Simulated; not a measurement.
## Two runs on SrTl

The cell is COD entry 1540774, as deposited and not checked against the literature; nothing was relaxed. It is an old determination, and later ones may differ. The listed cell was then made from it by scaling, straining or moving an atom.

First run: DFT, PBE, PAW with the program's default frozen-core files, scalar-relativistic.

Command: `dft run input.yaml --threads 1 --pin off --max-ram 2048MiB --backend cpu --events-out ev --progress --plain --runs-dir out` The run took 6.8 s on 1 thread of Intel(R) Xeon(R) Platinum 8175M CPU @ 2.50GHz (Skylake/Cascade Lake) (shared host), peak memory 0.47 GiB.

```yaml
crystal:
  lattice:
    - [4.0587027649, 0.0, 0.0]
    - [0.0, 4.0587027649, 0.0]
    - [0.0, 0.0, 4.0587027649]
  atoms:
    - { symbol: Sr, position: [0.0, 0.0, 0.0] }
    - { symbol: Tl, position: [0.5, 0.5, 0.5] }
kpoints:
  mp_grid: { grid: [8, 8, 8] }
scf:
  occupations: { method: fermi_dirac, width: 0.05 }
hamiltonian:
  xc: pbe
  pseudopotentials: { kind: paw }
output:
  forces: true
  stress: true
  eigenvalues: true
  efg: { contact_densities: true }
```

Result: converged; pressure 1.07 GPa; 6 SCF iterations.

No spin–orbit coupling, which matters for the heavy atoms here.

A second input differs as follows:

```diff
@@ -11,4 +11,5 @@
 scf:
   occupations: { method: fermi_dirac, width: 0.05 }
+  max_iter: 60
 hamiltonian:
   xc: pbe
@@ -19,3 +20,5 @@
   eigenvalues: true
   efg: { contact_densities: true }
+basis:
+  ecutwfc: "120 eV"
```

**Question.** What is wrong with it, and what does the program do?

**Answer.** The fault is a cutoff far too low. The run converged; energy at zero smearing +32505.6 meV/atom from the first run; pressure 1.55 GPa; 9 SCF iterations. Such numbers aren't properties of the crystal. The log ends:
```
        0.000000       0.000000       1.552209
  P = ⅓ Tr σ = 1.5522 GPa (15.522 kbar)
--- PAW observables at the nuclei: V_zz in 10²¹ V/m², potentials from the cell's mean, atoms counted from 1 ---
  atom   1  Sr V_zz =    +0.000000   η = 0.0000   by run symmetry: forbidden
            electrostatic potential = -5501.967084 V   contact ρ = none
  atom   2  Tl V_zz =    +0.000000   η = 0.0000   by run symmetry: forbidden
            electrostatic potential = -17099.989297 V   contact ρ = 15284567.276516 e/Å³
--- Band table (eV; the first three rows and the last of 35) ---
  k-point 0: bands = ["-28.4605", "-9.0351", "-9.0351", "-9.0351", "-5.9154", "-5.9154", "-5.1608", "-5.1608", "-5.1608", "-0.4907", "11.1296", "11.1296", "11.6836", "12.3760", "12.3760", "12.3760"]
  k-point 1: bands = ["-28.4573", "-8.9626", "-8.9626", "-8.9187", "-5.4318", "-5.3977", "-5.1288", "-4.3209", "-4.3209", "-0.3716", "10.0235", "11.1662", "11.5991", "12.2306", "12.2306", "14.0658"]
  k-point 2: bands = ["-28.4578", "-9.2829", "-9.1938", "-9.1938", "-6.1899", "-5.9522", "-5.9522", "-5.7681", "-5.5980", "-0.0692", "8.2861", "11.0439", "11.8311", "11.8311", "12.3571", "14.9149"]
  k-point 34: bands = ["-28.4381", "-9.3430", "-9.3430", "-9.3430", "-5.5791", "-5.5791", "-5.3953", "-5.3953", "-5.3953", "1.3988", "8.3734", "8.3734", "8.3734", "14.2100", "14.2100", "14.2100"]
```
